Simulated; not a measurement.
# CaLu2S4: a single-point run

Aim: the field gradients at the nuclei of CaLu2S4, from a sound single-point run.

Program: an electronic-structure code. Level of theory: DFT, PBE, plane-wave PAW, default files, scalar-relativistic. These are calculated values, not measurements.

### 1 The structure to begin with

The structure is orthorhombic, space group Pnma (No. 62). Conventional cell: a = 12.767 Å, b = 3.829 Å, c = 12.958 Å, α = 90.00°, β = 90.00°, γ = 90.00°. Around Ca (site symmetry m) lie 7 S at 2.85 to 2.98 Å. Around Lu (site symmetry m) lie 6 S at 2.65 to 2.73 Å. Lu (site symmetry m) has 6 S at 2.67 to 2.77 Å as nearest neighbours. S (site symmetry m) has 4 Lu at 2.67 to 2.77 Å as nearest neighbours. S (site symmetry m) is surrounded by 3 Lu at 2.69 to 2.72 Å and 2 Ca at 2.98 Å. Around S (site symmetry m) lie 2 Lu at 2.65 Å and 3 Ca at 2.85 to 2.94 Å. S (site symmetry m) has 3 Lu at 2.68 Å and 2 Ca at 2.89 Å as nearest neighbours.

Coordinates:

```
Ca Lu S
1.0
    12.76700    0.00000    0.00000
     0.00000    3.82900    0.00000
     0.00000    0.00000   12.95800
Ca Lu S
4 8 16
Direct
  0.13150 0.25000 0.08390
  0.36850 0.75000 0.58390
  0.63150 0.25000 0.41610
  0.86850 0.75000 0.91610
  0.35325 0.25000 0.29733
  0.14675 0.75000 0.79733
  0.85325 0.25000 0.20267
  0.64675 0.75000 0.70267
  0.39323 0.25000 0.91678
  0.10677 0.75000 0.41678
  0.89323 0.25000 0.58322
  0.60677 0.75000 0.08322
  0.46510 0.25000 0.11810
  0.03490 0.75000 0.61810
  0.96510 0.25000 0.38190
  0.53490 0.75000 0.88190
  0.28160 0.25000 0.73760
  0.21840 0.75000 0.23760
  0.78160 0.25000 0.76240
  0.71840 0.75000 0.26240
  0.03020 0.25000 0.88010
  0.46980 0.75000 0.38010
  0.53020 0.25000 0.61990
  0.96980 0.75000 0.11990
  0.24260 0.25000 0.47270
  0.25740 0.75000 0.97270
  0.74260 0.25000 0.02730
  0.75740 0.75000 0.52730
```

### 2 The run

File input.yaml:

```yaml
crystal:
  lattice:
    - [12.767, 0.0, 0.0]
    - [0.0, 3.829, 0.0]
    - [0.0, 0.0, 12.958]
  atoms:
    - { symbol: Ca, position: [0.1315, 0.25, 0.0839] }
    - { symbol: Ca, position: [0.3685, 0.75, 0.5839] }
    - { symbol: Ca, position: [0.6315, 0.25, 0.4161] }
    - { symbol: Ca, position: [0.8685, 0.75, 0.9161] }
    - { symbol: Lu, position: [0.35325, 0.25, 0.29733] }
    - { symbol: Lu, position: [0.14675, 0.75, 0.79733] }
    - { symbol: Lu, position: [0.85325, 0.25, 0.20267] }
    - { symbol: Lu, position: [0.64675, 0.75, 0.70267] }
    - { symbol: Lu, position: [0.39323, 0.25, 0.91678] }
    - { symbol: Lu, position: [0.10677, 0.75, 0.41678] }
    - { symbol: Lu, position: [0.89323, 0.25, 0.58322] }
    - { symbol: Lu, position: [0.60677, 0.75, 0.08322] }
    - { symbol: S, position: [0.4651, 0.25, 0.1181] }
    - { symbol: S, position: [0.0349, 0.75, 0.6181] }
    - { symbol: S, position: [0.9651, 0.25, 0.3819] }
    - { symbol: S, position: [0.5349, 0.75, 0.8819] }
    - { symbol: S, position: [0.2816, 0.25, 0.7376] }
    - { symbol: S, position: [0.2184, 0.75, 0.2376] }
    - { symbol: S, position: [0.7816, 0.25, 0.7624] }
    - { symbol: S, position: [0.7184, 0.75, 0.2624] }
    - { symbol: S, position: [0.0302, 0.25, 0.8801] }
    - { symbol: S, position: [0.4698, 0.75, 0.3801] }
    - { symbol: S, position: [0.5302, 0.25, 0.6199] }
    - { symbol: S, position: [0.9698, 0.75, 0.1199] }
    - { symbol: S, position: [0.2426, 0.25, 0.4727] }
    - { symbol: S, position: [0.2574, 0.75, 0.9727] }
    - { symbol: S, position: [0.7426, 0.25, 0.0273] }
    - { symbol: S, position: [0.7574, 0.75, 0.5273] }
kpoints:
  mp_grid: { grid: [2, 5, 2] }
scf:
  occupations: { method: gaussian, width: 2.0 }
  max_iter: 50
hamiltonian:
  xc: pbe
  pseudopotentials: { kind: paw }
output:
  forces: true
  stress: true
  populations: true
  efg:
    quadrupole_moments_barn: { Ca: -0.0408, Lu: 3.49, S: -0.0694 }
    contact_densities: true
```

Command:

```sh
$ dft run input.yaml --threads 4 --pin off --max-ram 8192MiB --backend cpu --events-out ev --progress --plain --runs-dir out
```

Q: Will this input give a usable result? If not, why, and what should change?

The program finished normally, with warnings (gradients without spin orbit). That alone doesn't make the input a sound one.

Look at the input: scf.occupations.method is gaussian; scf.occupations.width is 2.0. Occupations are smeared over electronvolts, wider than many features of the bands.

To check: set scf.occupations.method to fermi_dirac and scf.occupations.width to 0.02.

Of two timed runs behind this (inputs of 28 atoms), the shorter took 49 s of wall time and the longer 53 s, on 4 threads (processor not recorded). The program was a development build.
